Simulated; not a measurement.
## Band structure of InSb

```xyz
2
Lattice="2.9190 0.0000 0.0000 0.0000 5.6180 0.0000 0.0000 0.0000 3.0660" Properties=species:S:1:pos:R:3 pbc="T T T"
In    0.0000    0.0000    0.0000
Sb    0.0000    2.8090    2.2995
```

Atoms are numbered in the order listed.

Conventional cell: a = 2.919 Å, b = 5.618 Å, c = 3.066 Å, α = 90.00°, β = 90.00°, γ = 90.00°. In (atom 1) has 2 Sb at 2.91 Å and 4 In at 2.92 to 3.07 Å as nearest neighbours. Sb (atom 2) has 2 In at 2.91 Å and 4 Sb at 2.92 to 3.07 Å as nearest neighbours.

The geometry is COD entry 1540804, unchecked; take it as a test cell. Its inner coordinates are ideal values, not refined ones.

Method: DFT, PBE, all-electron LAPW, Dirac equation with spin-orbit coupling.

The runs use a Γ-centred 14×7×13 k mesh, Fermi–Dirac smearing of 0.08 eV, basis error target 1 meV/atom, no spin polarisation.

Points in fractions of the reciprocal vectors of this cell: Γ (0, 0, 0), X (0.5, 0, 0), S (0.5, 0.5, 0), Y (0, 0.5, 0), Z (0, 0, 0.5), U (0.5, 0, 0.5), R (0.5, 0.5, 0.5), T (0, 0.5, 0.5). The path runs Γ–X–S–Y–Γ–Z–U–R–T. Energies are in eV from the Fermi level; (×n) counts levels within 4 meV of each other, which need not be degenerate by symmetry.

Q: List the levels at U between -8 and 4 eV.

A: -6.12 (×2), -3.77 (×2), -3.20 (×2), -0.08 (×2), 0.32 (×2), 1.47 (×2), 1.82 (×2), 3.21 (×2).

Q: List the levels at X between -8 and 4 eV.

A: -5.89 (×2), -2.64 (×2), -2.42 (×2), -1.50 (×2), 2.96 (×2).

Q: List the levels at T between -8 and 4 eV.

A: -5.63 (×2), -5.42 (×2), -3.40 (×2), 2.54 (×2), 3.85 (×2).

Q: What is the band gap?

A: none: bands cross the Fermi level, a metal.

Time and hardware: a run of the calculation behind this (2 atoms in its input) took 6.7 min on one thread of Intel Xeon Platinum 8488C (Sapphire Rapids), with a peak memory of 1.5 GiB. Launch command: `dft run input.yaml --threads 1 --pin off --max-ram 2048MiB --backend cpu --events-out ev --progress --plain --runs-dir out`. The host was shared, and the program was a development build.
